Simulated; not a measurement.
An input for the program (TaC):

File run.py:

```python
import json

import ase.io
import numpy as np
import spglib

import dft as az

atoms = ase.io.read("TaC.cif")
cell, frac, numbers = spglib.find_primitive((atoms.cell[:], atoms.get_scaled_positions(), atoms.numbers), symprec=1e-5)
atoms = ase.Atoms(numbers, cell=cell, scaled_positions=frac, pbc=True)

calculation = (
    az.Crystal.from_ase(atoms)
    .calculation()
    .kpoints(10, 10, 10)
    .functional("pbe", dispersion="rvv10")
    .pseudopotentials(kind="nc", accuracy="standard")
    .scf(extra_bands=6)
    .occupations(method="methfessel_paxton", width=0.025)
    .band_structure(path=(((0.0, 0.0, 0.0), (0.5, 0.0, 0.5), (0.5, 0.25, 0.75), (0.375, 0.375, 0.75), (0.0, 0.0,
        0.0), (0.5, 0.5, 0.5), (0.625, 0.25, 0.625), (0.5, 0.25, 0.75), (0.5, 0.5, 0.5), (0.375, 0.375, 0.75)),
        ((0.625, 0.25, 0.625), (0.5, 0.0, 0.5))), intervals=14)
    .fat_bands()
    .forces()
    .stress()
    .band_table(publish=True)
)
outcome = calculation.run(threads=2, events_out="events.jsonl")

report = outcome.report
for line in open("events.jsonl"):
    event = json.loads(line)
    if event["event"] == "scf_iter":
        d = event["data"]
        print(f"SCF {d['iter']:3d}  HF = {d['harris_foulkes_ev']:.6f} eV  dr2 = {d['dr2_ev']:.2e} eV")
    elif event["event"] in ("relax_step", "md_step"):
        d = event["data"]
        print(f"{event['event']} {d['step']:3d}  E = {d['lagrangian_ev']:.6f} eV")
np.set_printoptions(precision=5, suppress=True, linewidth=110)
print("converged:", report["converged"], "after", report["n_iterations"], "iterations")
print(f"free energy {report['free_energy_ev']:.6f} eV, Fermi level {report['fermi_energy_ev']:.4f} eV")
for key in ("band_edges_ev", "magnetization_mub", "site_moments_mub", "site_moments_nc_mub", "forces_ev_ang",
                "stress_gpa"):
    if report.get(key) is not None:
        print(key, np.array(report[key]), sep="\n")
```

File TaC.cif:

```cif
data_TaC
_cell_length_a 4.44600000
_cell_length_b 4.44600000
_cell_length_c 4.44600000
_cell_angle_alpha 90.00000000
_cell_angle_beta 90.00000000
_cell_angle_gamma 90.00000000
_space_group_name_H-M_alt 'Fm-3m'
_space_group_name_Hall '-F 4 2 3'
_space_group_IT_number 225
loop_
_space_group_symop_operation_xyz
'x,y,z'
'-x,-y,-z'
'-y,x,z'
'y,-x,-z'
'-x,-y,z'
'x,y,-z'
'y,-x,z'
'-y,x,-z'
'x,-y,-z'
'-x,y,z'
'-y,-x,-z'
'y,x,z'
'-x,y,-z'
'x,-y,z'
'y,x,-z'
'-y,-x,z'
'z,x,y'
'-z,-x,-y'
'z,-y,x'
'-z,y,-x'
'z,-x,-y'
'-z,x,y'
'z,y,-x'
'-z,-y,x'
'-z,x,-y'
'z,-x,y'
'-z,-y,-x'
'z,y,x'
'-z,-x,y'
'z,x,-y'
'-z,y,x'
'z,-y,-x'
'y,z,x'
'-y,-z,-x'
'x,z,-y'
'-x,-z,y'
'-y,z,-x'
'y,-z,x'
'-x,z,y'
'x,-z,-y'
'-y,-z,x'
'y,z,-x'
'-x,-z,-y'
'x,z,y'
'y,-z,-x'
'-y,z,x'
'x,-z,y'
'-x,z,-y'
'x,y+1/2,z+1/2'
'-x,-y+1/2,-z+1/2'
'-y,x+1/2,z+1/2'
'y,-x+1/2,-z+1/2'
'-x,-y+1/2,z+1/2'
'x,y+1/2,-z+1/2'
'y,-x+1/2,z+1/2'
'-y,x+1/2,-z+1/2'
'x,-y+1/2,-z+1/2'
'-x,y+1/2,z+1/2'
'-y,-x+1/2,-z+1/2'
'y,x+1/2,z+1/2'
'-x,y+1/2,-z+1/2'
[... 41 lines left out ...]
'y+1/2,-x,z+1/2'
'-y+1/2,x,-z+1/2'
'x+1/2,-y,-z+1/2'
'-x+1/2,y,z+1/2'
'-y+1/2,-x,-z+1/2'
'y+1/2,x,z+1/2'
'-x+1/2,y,-z+1/2'
'x+1/2,-y,z+1/2'
'y+1/2,x,-z+1/2'
'-y+1/2,-x,z+1/2'
'z+1/2,x,y+1/2'
'-z+1/2,-x,-y+1/2'
'z+1/2,-y,x+1/2'
'-z+1/2,y,-x+1/2'
'z+1/2,-x,-y+1/2'
'-z+1/2,x,y+1/2'
'z+1/2,y,-x+1/2'
'-z+1/2,-y,x+1/2'
'-z+1/2,x,-y+1/2'
'z+1/2,-x,y+1/2'
'-z+1/2,-y,-x+1/2'
'z+1/2,y,x+1/2'
'-z+1/2,-x,y+1/2'
'z+1/2,x,-y+1/2'
'-z+1/2,y,x+1/2'
'z+1/2,-y,-x+1/2'
'y+1/2,z,x+1/2'
'-y+1/2,-z,-x+1/2'
'x+1/2,z,-y+1/2'
'-x+1/2,-z,y+1/2'
'-y+1/2,z,-x+1/2'
'y+1/2,-z,x+1/2'
'-x+1/2,z,y+1/2'
'x+1/2,-z,-y+1/2'
'-y+1/2,-z,x+1/2'
'y+1/2,z,-x+1/2'
'-x+1/2,-z,-y+1/2'
'x+1/2,z,y+1/2'
'y+1/2,-z,-x+1/2'
'-y+1/2,z,x+1/2'
'x+1/2,-z,y+1/2'
'-x+1/2,z,-y+1/2'
'x+1/2,y+1/2,z'
'-x+1/2,-y+1/2,-z'
'-y+1/2,x+1/2,z'
'y+1/2,-x+1/2,-z'
'-x+1/2,-y+1/2,z'
'x+1/2,y+1/2,-z'
'y+1/2,-x+1/2,z'
'-y+1/2,x+1/2,-z'
'x+1/2,-y+1/2,-z'
'-x+1/2,y+1/2,z'
'-y+1/2,-x+1/2,-z'
'y+1/2,x+1/2,z'
'-x+1/2,y+1/2,-z'
'x+1/2,-y+1/2,z'
'y+1/2,x+1/2,-z'
'-y+1/2,-x+1/2,z'
'z+1/2,x+1/2,y'
'-z+1/2,-x+1/2,-y'
'z+1/2,-y+1/2,x'
'-z+1/2,y+1/2,-x'
'z+1/2,-x+1/2,-y'
'-z+1/2,x+1/2,y'
'z+1/2,y+1/2,-x'
'-z+1/2,-y+1/2,x'
'-z+1/2,x+1/2,-y'
'z+1/2,-x+1/2,y'
'-z+1/2,-y+1/2,-x'
'z+1/2,y+1/2,x'
'-z+1/2,-x+1/2,y'
'z+1/2,x+1/2,-y'
'-z+1/2,y+1/2,x'
'z+1/2,-y+1/2,-x'
'y+1/2,z+1/2,x'
'-y+1/2,-z+1/2,-x'
'x+1/2,z+1/2,-y'
'-x+1/2,-z+1/2,y'
'-y+1/2,z+1/2,-x'
'y+1/2,-z+1/2,x'
'-x+1/2,z+1/2,y'
'x+1/2,-z+1/2,-y'
'-y+1/2,-z+1/2,x'
'y+1/2,z+1/2,-x'
'-x+1/2,-z+1/2,-y'
'x+1/2,z+1/2,y'
'y+1/2,-z+1/2,-x'
'-y+1/2,z+1/2,x'
'x+1/2,-z+1/2,y'
'-x+1/2,z+1/2,-y'
loop_
_atom_site_label
_atom_site_type_symbol
_atom_site_symmetry_multiplicity
_atom_site_Wyckoff_symbol
_atom_site_fract_x
_atom_site_fract_y
_atom_site_fract_z
_atom_site_occupancy
Ta1 Ta 4 a 0.0000000000 0.0000000000 0.0000000000 1
C1 C 4 b 0.5000000000 0.0000000000 0.0000000000 1
```

Potentials or basis: PseudoDojo standard.

Launch:

```console
$ python run.py
```

Task: Does this run start?

Result: The run stopped without a result. It printed:

Output:

```text
Traceback (most recent call last):
  File "run.py", line 29, in <module>
  [frames inside libraries left out]
dft.RefusalError: inconsistent input (hamiltonian.dispersion, hamiltonian.xc): `dispersion: rvv10` has no transferable b for PBE exchange — Sabatini et al. (2013) fitted b=6.3 to rPW86, and the PBE refits of Peng & Perdew (2017) are task-dependent (b=6.6 S22 / b=10.0 layered). Use `xc: {exchange: rpw86, correlation: pbe}` for the original rVV10 or `xc: r2scan` for the r²SCAN+rVV10 pairing
```

Run time: the run behind this (2 atoms in its input) lasted 0.65 s of wall time on 2 threads of Arm Neoverse V2. The host was shared, and the program was a development build.
